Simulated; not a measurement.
## CaGe2Pd2: equation of state with PBE

Crystal: CaGe2Pd2.

```
Pd Ge Ca
1.0
    -2.15458    2.15458    5.05605
     2.15458   -2.15458    5.05605
     2.15458    2.15458   -5.05605
Pd Ge Ca
2 2 1
Direct
  0.25000 0.75000 0.50000
  0.75000 0.25000 0.50000
  0.62379 0.62379 0.00000
  0.37621 0.37621 0.00000
  0.00000 0.00000 0.00000
```

The cell is a database's computed one.

| Property | Result |
| --- | --- |
| Program | unnamed code |
| Task | equation of state |
| Functional | PBE |
| Potentials or basis | built-in PAW |
| Cutoff | 420 eV |
| Density cutoff | 1680 eV |
| k mesh | 9 × 9 × 9 |
| Occupations | fermi-dirac, width 0.05 eV |
| Spin | no spin polarisation |

The equilibrium volume is 19.27 Å³/atom and the bulk modulus at fixed shape and positions is 95 GPa. The pressure derivative of the bulk modulus is 4.9.

Energy against volume, from the lowest point:
```
volume (Å³/atom)  energy (meV/atom)
          17.650              47.42
          18.026              26.72
          18.401              12.36
          18.777               3.66
          19.153               0.00
          19.528               0.83
          19.904               5.66
```

All runs of the series together: 24 s on 2 threads of AMD EPYC 9B45 (Zen 5) (shared host).

Caveat: the cell was scaled at fixed shape and fractional positions, which overstates the stiffness of a crystal with free parameters, most of all of layers and chains.
